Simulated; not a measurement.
## Band structure of LaI2

```xyz
3
Lattice="-1.9610 1.9610 6.9850 1.9610 -1.9610 6.9850 1.9610 1.9610 -6.9850" Properties=species:S:1:pos:R:3 pbc="T T T"
La    0.0000    0.0000    0.0000
I     0.0000    0.0000    5.0991
I     0.0000    0.0000    8.8710
```

Atom numbers follow the list: La1, I2, I3.

The cell is COD entry 1529708, as deposited and not checked against the literature; nothing was relaxed.

No spin–orbit coupling, which matters for the heavy atoms here.

The calculation used DFT, PBEsol, all-electron LAPW, scalar-relativistic.

Sampling and basis: a Γ-centred 9×9×9 k mesh, Fermi–Dirac smearing of 0.02 eV, basis error target 1 meV/atom, no spin polarisation.

Points in fractions of the reciprocal vectors of this cell: Γ (0, 0, 0), X (0, 0, 0.5), P (0.25, 0.25, 0.25), N (0, 0.5, 0), M (0.5, 0.5, -0.5), S (0.27, 0.73, -0.27), S0 (-0.27, 0.27, 0.27). The path runs Γ–X–P–N–Γ–M–S–S0–Γ. Energies are in eV from the Fermi level; (×n) counts levels within 4 meV of each other, which need not be degenerate by symmetry.

(1) Is there a gap?

(2) List the levels between -14 and 1 eV at the symmetry points.

Results:

(1) none: with an odd electron count and no spin polarisation the bands can't all be full, a metal in this set-up (in compounds, spin order or a distortion in a larger cell can open a gap).

(2) 
Γ: -13.50, -5.84, -3.19 (×2), -2.57 (×2), -2.38, -1.17, 0.82, 0.98
X: -13.69, -13.34, -5.45, -5.07, -4.82, -4.78, -4.27, -2.74, 0.62
P: -13.69, -13.34, -5.32 (×2), -4.81, -4.47 (×2), -2.75, 0.74
N: -13.73, -13.52, -5.76, -4.98, -3.96, -3.27, -3.12, -2.43, -0.33, 0.97
M: -13.78, -4.82, -4.00, -2.90 (×2), -2.88 (×2), -1.19, 0.52, 0.84
S: -13.75, -13.51, -5.78, -4.87, -4.05, -3.18, -3.12, -2.42, -0.42
S0: -13.75, -13.51, -5.78, -4.87, -4.05, -3.18, -3.12, -2.42, -0.42

Cost: the run behind this (3 atoms in its input) took 69 s of wall time on one thread of Arm Neoverse V2, with a peak memory of 0.55 GiB. Command: `dft run input.yaml --threads 1 --pin off --max-ram 4096MiB --backend cpu --events-out ev --progress --plain --runs-dir out`. The host was shared with other jobs. The program was a development build.
